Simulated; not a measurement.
The system is Nb2O5.

```
CELL_PARAMETERS angstrom
3.09110 -2.62631 0.00000
3.09110 2.62631 0.00000
-2.80016 0.00000 5.13074
ATOMIC_POSITIONS crystal
Nb 0.15030 0.22909 0.29506
Nb 0.77091 0.84970 0.70494
O 0.36268 0.79107 0.35373
O 0.76211 0.88408 0.03605
O 0.11592 0.23789 0.96395
O 0.20893 0.63732 0.64627
O 0.71714 0.28286 0.50000
```

The cell comes from a database or a generator and needn't be the stable form of this composition.

| Quantity | Value |
| --- | --- |
| Program | unnamed code |
| Task | relaxation of cell and atoms |
| Functional | r2SCAN |
| Potentials or basis | built-in PAW |
| Cutoff | 500 eV (not typed: the program's choice for these potentials) |
| k mesh | 7 × 7 × 5 |
| Occupations | fermi-dirac, width 0.05 eV |
| Spin | no spin polarisation |

At the start: volume 11.90 Å³/atom.

**Question.** Where does the relaxation end?

**Answer.** It ends after 8 steps and the volume is 11.35 Å³/atom (-4.6 %); space group C2 (No. 5, to 0.05 Å).

Step by step:
```csv
step,energy change (eV),largest force (eV/Å),volume (Å³)
1,0.0000,0.9301,83.30
2,-0.1220,0.1429,78.87
3,-0.1244,0.1420,79.63
4,-0.1267,0.0257,79.53
5,-0.1268,0.0186,79.50
6,-0.1268,0.0101,79.47
7,-0.1269,0.0018,79.43
8,-0.1240,0.0018,79.43
```

Final structure:
```
Nb O
1.0
     3.04325   -2.57521    0.00438
     3.04325    2.57521    0.00438
    -2.74954    0.00000    5.06377
Nb O
2 5
Direct
  0.15119 0.23052 0.29434
  0.76948 0.84881 0.70566
  0.36309 0.78990 0.35282
  0.76207 0.88638 0.03676
  0.11362 0.23793 0.96324
  0.21010 0.63691 0.64718
  0.71845 0.28155 0.50000
```

Caveat: the plane-wave basis is chosen anew once the cell has moved, so the energies of steps on either side of that aren't comparable; the PAW data sets come from PBE, with cores solved anew for the run's functional, which leaves a small shift of forces and pressure.

Time and hardware: the r2SCAN cell relaxation behind this (7 atoms in its input) needed 99 s (wall time) on 4 threads of Arm Neoverse V2, with a peak memory of 0.64 GiB. Command: `dft run input.yaml --threads 4 --pin off --max-ram 11264MiB --backend cpu --events-out ev --progress --plain --runs-dir out`. The host was shared, and the program was a development build.
